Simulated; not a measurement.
## Magnetic orders of VRu

Level of theory: DFT PBE, scalar-relativistic, plane waves, PAW.

```
CELL_PARAMETERS angstrom
3.00000 0.00000 0.00000
0.00000 3.00000 0.00000
0.00000 0.00000 3.00000
ATOMIC_POSITIONS crystal
V 0.50000 0.50000 0.50000
Ru 0.00000 0.00000 0.00000
```

| Property | Result |
| --- | --- |
| plane-wave cutoff | 420 eV |
| Γ-centred k-mesh | 14×14×14 |
| occupation rule | Gaussian smearing, 0.1 eV |
| list of starting moments (μB, in atom order) | 2 0 |
| check for lower electronic states after the SCF | off |

Each order was relaxed in cell and atoms. Site moments are spin moments in atom-centred spheres that scale with the neighbour distance. The states are those that the runs reached from these starts; a lower one can exist. No antiferromagnetic start is among these.

| start | ends | energy above lowest (meV/atom) | site moments (μB) | gap on mesh (eV) | volume (Å³/atom) |
| --- | --- | --- | --- | --- | --- |
| no spin | non-magnetic | 3.83 | none over 0.05 | metal | 13.56 |
| ferromagnetic | ferromagnetic | 0.00 | V +0.58, Ru -0.05 | metal | 13.61 |

Cost: 2 runs of about 0.79 core-minutes in all, on Intel Xeon (Ice Lake) (shared hosts).